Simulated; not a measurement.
TiOs: what relativity and spin–orbit coupling change

```
Ti Os
1.0
     3.08000    0.00000    0.00000
     0.00000    3.08000    0.00000
     0.00000    0.00000    3.08000
Ti Os
1 1
Direct
  0.50000 0.50000 0.50000
  0.00000 0.00000 0.00000
```

Atoms are numbered in the order listed.

The cell is COD entry 1537945, as deposited and not checked against the literature; nothing was relaxed.

One fixed cell is solved with PBE by PAW with the default files under different relativistic treatments. Pressure is positive in compression.

Sampling and basis: a Γ-centred 13×13×13 k mesh, Fermi–Dirac smearing of 0.03 eV, cutoff 420 eV, no spin polarisation.

Problem. Order the settings by the pressure that they give at this fixed cell, lowest first.
A. with spin–orbit coupling
B. scalar-relativistic

Solution. B (3.54 GPa), A (3.65 GPa).

| setting | P (GPa) | lowest level at Γ above −25 eV, from the valence-band top or, without a gap, the Fermi level (eV) |
| --- | --- | --- |
| scalar-relativistic | 3.54 | -8.54 |
| with spin–orbit coupling | 3.65 | -8.54 |

Cost: of two timed runs behind this (inputs of 2 atoms), the shorter needed 19 s of wall time and the longer 26 s, on one thread of Intel Xeon Platinum 8488C (Sapphire Rapids), where recorded. Some hosts were shared, so the times are rough. The program was a development build.
